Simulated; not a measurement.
Defect calculation, host SnO$_{2}$

Level of theory: DFT PBE, scalar-relativistic, plane waves, PAW. (420 eV cutoff, 2×2×2 k-mesh, shifted by half a step, Gaussian smearing of 0.01 eV, collinear spin in charge -1 alone)

Host crystal, relaxed:

```
Sn O
1.0
     4.82652    0.00000    0.00000
     0.00000    4.82837    0.00000
     0.00000    0.00000    3.23817
Sn O
2 4
Direct
  0.50000 0.50000 0.50000
  0.00000 0.00000 0.00000
  0.30650 0.30666 0.00000
  0.80650 0.19334 0.50000
  0.19350 0.80666 0.50000
  0.69350 0.69334 0.00000
```

Supercell of 48 atoms, rows in host cell vectors: 1 -1 -2; 1 1 2; -1 -1 2. Atoms relax at the host's cell, keeping the symmetry that the supercell leaves at the site. The cell is small, so energies carry finite-size errors of tenths of an eV. The host's Kohn–Sham gap is 0.68 eV. Atoms are taken from and returned to the elements' standard states. Charged cells are corrected for image charges with the computed static dielectric tensor (mean 13.0) and aligned with the host's potential at far atoms (alignment terms reach 0.15 eV). No band-filling term is added, and the Fermi level counts from the host's valence band top.

The defect is a foreign atom on a Sn site at (0.500, 0.500, 0.500) of the host cell.

```json
{"charge": "0", "E_f at the valence band top (eV)": "2.81", "over the neutral state (eV)": "0.00", "moment (μB)": "0.00", "largest move (Å)": "0.27", "atoms near the site": "2 O at 2.29 Å, 4 O at 2.35 Å"}
{"charge": "-1", "E_f at the valence band top (eV)": "2.74", "over the neutral state (eV)": "-0.07", "moment (μB)": "0.50", "largest move (Å)": "0.26", "atoms near the site": "2 O at 2.29 Å, 4 O at 2.35 Å"}
{"charge": "-2", "E_f at the valence band top (eV)": "3.06", "over the neutral state (eV)": "0.26", "moment (μB)": "0.00", "largest move (Å)": "0.25", "atoms near the site": "2 O at 2.30 Å, 4 O at 2.33 Å"}
```

Among the charges computed the stable one is -1 at the valence band top, changing to -2 at 0.32 eV. In charge 0 the extra carrier would gain by moving to a band edge of the host, so it isn't bound in the gap. In charge -1 the cell has partly filled bands: a level of the defect may be part filled, the carrier may sit in the host's bands, or levels may cross between the k points, so transitions that involve it are doubtful. Fractional moments come from partly filled bands of the small cell.

(1) Which element is it? Judge by the nearest distance in charge 0 and covalent radii.
A. F
B. C
C. Be
D. Sr
E. Cl

Results:

(1) D. The nearest neighbour is O at 2.29 Å, and the summed covalent radii with O are 1.62 Å for Be, 1.42 Å for C, 1.68 Å for Cl, 1.23 Å for F, 2.61 Å for Sr, so Sr fits best. Bonds can miss such sums by a tenth of an ångström or more.

Timing: 7 of the runs behind this needed 2.9 s to 3.4 min of wall time each (median 39 s), on 1 to 4 threads of Arm Neoverse V1 (where recorded). Among them: PBE single point, 14 s on 4 threads; PBE relaxation (3 runs), 98 s to 3.4 min each on 4 threads. Launch command of the longest: `dft run input.yaml --threads 4 --pin off --max-ram 6144MiB --backend cpu --events-out ev --progress --plain --runs-dir out`. Each time covers all that its run computed. Some machines were shared, and the program was a development build.
